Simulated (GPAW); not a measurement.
This GPAW 26.7.0 run on PtS needs a look.

run.py

```python
import json
import numpy as np
from ase import Atoms
from ase.constraints import FixSymmetry
from ase.io import read, write
from ase.optimize import BFGS
from phonopy import Phonopy
from phonopy.structure.atoms import PhonopyAtoms
from gpaw import GPAW, PW
from gpaw.berryphase import polarization_phase

atoms = read('POSCAR')

calc = GPAW(mode=PW(510),
            xc='RPBE',
            kpts=(4, 4),
            occupations={'name': 'fermi-dirac', 'width': 0.01},
            nbands=39,
            convergence={'density': 1e-06, 'eigenstates': 1e-09},
            maxiter=80,
            txt='gpaw.txt')
atoms.calc = calc
atoms.set_constraint(FixSymmetry(atoms))
BFGS(atoms, trajectory='relax.traj', logfile='-').run(fmax=0.005, steps=40)
atoms.set_constraint()
energy = atoms.get_potential_energy()
forces = atoms.get_forces()
stress = atoms.get_stress()
calc.write('gs.gpw')
write('result.traj', atoms)
print('Cell:', atoms.cell.cellpar().round(4))
print(atoms.get_scaled_positions().round(5))

n = len(atoms)
unit = PhonopyAtoms(symbols=atoms.get_chemical_symbols(), cell=atoms.cell[:], scaled_positions=atoms.get_scaled_positions())
ph = Phonopy(unit, supercell_matrix=np.eye(3, dtype=int), primitive_matrix=np.eye(3), symprec=1e-4)
ph.generate_displacements(distance=0.02, is_plusminus=True)
forces, phases = [], []
for i, move in enumerate(ph.dataset['first_atoms']):
    b = atoms.copy()
    b.positions[move['number']] += move['displacement']
    c = GPAW(mode=PW(510),
             xc='RPBE',
             kpts=(4, 4),
             occupations={'name': 'fermi-dirac', 'width': 0.01},
             nbands=39,
             convergence={'density': 1e-06, 'eigenstates': 1e-09},
             maxiter=80,
             symmetry='off',
             txt=f'disp-{i:02d}.txt')
    b.calc = c
    f = b.get_forces()
    forces.append(f - f.mean(axis=0))
    c.write('disp.gpw', 'all')
    phases.append(polarization_phase(gpw_wfs='disp.gpw')['phase_c'])
    print(move['number'], np.round(move['displacement'], 4), 'phases', phases[-1].round(5), flush=True)

# each pair of opposite moves, with its images under the space group
ops, cell, spos = ph.symmetry.symmetry_operations, atoms.cell[:].T, atoms.get_scaled_positions()
moves, dipoles = [[] for a in atoms], [[] for a in atoms]
for move, up, down in zip(ph.dataset['first_atoms'][::2], phases[::2], phases[1::2]):
    dphi = (up - down + np.pi) % (2 * np.pi) - np.pi
    dp = dphi @ atoms.cell[:] / (2 * np.pi)  # e A
    for w, t in zip(ops['rotations'], ops['translations']):
        x = w @ spos[move['number']] + t - spos
        b = np.linalg.norm(x - x.round(), axis=1).argmin()
        R = cell @ w @ np.linalg.inv(cell)
        moves[b].append(R @ move['displacement'] * 2)
        dipoles[b].append(R @ dp)
Z = np.array([np.linalg.lstsq(np.array(u), np.array(p), rcond=None)[0].T for u, p in zip(moves, dipoles)])  # Z[a, i, j] = dp_i / du_j
ph.forces = forces
ph.produce_force_constants()
ph.symmetrize_force_constants()
H = ph.force_constants.transpose(0, 2, 1, 3).reshape((3 * n, 3 * n))
rule = Z.sum(axis=0)
print('Sum of the charges:')
print(rule.round(4))
Z -= rule / n
for a in atoms:
    print(a.symbol)
    print(Z[a.index].round(3))
w = np.repeat(atoms.get_masses()**-0.5, 3)
omega2, modes = np.linalg.eigh(H * w * w[:, None])
nu = np.sign(omega2) * abs(omega2)**0.5 * 521.4709  # cm^-1
dipoles = np.einsum('aij,ajm->mi', Z, (modes * w[:, None]).reshape((n, 3, -1)))  # e / amu^0.5
optical = np.argsort(abs(omega2))[3:]
eps_ion = sum(np.outer(dipoles[m], dipoles[m]) / omega2[m] for m in optical) * 4 * np.pi * 14.399645 / atoms.get_volume()
for m in range(3 * n):
    print(f'{nu[m]:9.2f} cm^-1  IR {(dipoles[m]**2).sum():8.4f} e^2/amu')
print('Lattice part of the dielectric tensor:')
print(eps_ion.round(3))
json.dump({'Z': Z.tolist(), 'rule': rule.tolist(), 'nu': nu.tolist(), 'ir': (dipoles**2).sum(1).tolist(), 'eps_ion': eps_ion.tolist()},
          open('born.json', 'w'))
```

POSCAR

```
PtS
1.0
    3.4944617300      0.0000000000      0.0000000000
    0.0000000000      3.4944617300      0.0000000000
    0.0000000000      0.0000000000      6.1162938900
Pt S
2 2
Direct
    0.0000000000      0.5000000000      0.0000000000
    0.5000000000      0.0000000000      0.5000000000
    0.0000000000      0.0000000000      0.2500000000
    0.0000000000      0.0000000000      0.7500000000
```

Potentials or basis: the program's PAW data sets (release 1.2.1) made for this functional, pw.

Run with:

```sh
$ OMP_NUM_THREADS=1 python run.py
```

gpaw.txt:

```text
__  _  _
 | _ |_)|_||  |
 |__||  | ||/\| - 26.7.0

Input parameters:
  mode=PW(ecut=510.0),
  convergence={'density': 1e-06, 'eigenstates': 1e-09},
  kpts=MonkhorstPack(size=array([4, 4])),
  maxiter=80,
  nbands=39,
  occupations=Occupations(name='fermi-dirac', width=0.01),
  xc=XC(name='RPBE')
```

On the terminal:

```text
[... 19 lines left out ...]
  File "dft.py", line 731, in build
  File "new/brillouin.py", line 80, in __init__
  File "dft/kpoints.py", line 22, in monkhorst_pack
ValueError: axes don't match array
```

**Question.** What happened, and what is wrong with the input?

**Answer.** The input was rejected before any iteration. The input holds a flaw that was put in on purpose: k mesh with two numbers (kpts = [4, 4]).

Time and hardware: the GPAW run behind this (4 atoms in its input) lasted 1.1 s of wall time on one thread of Arm Neoverse V1. The host was shared with other jobs, which can slow a run.
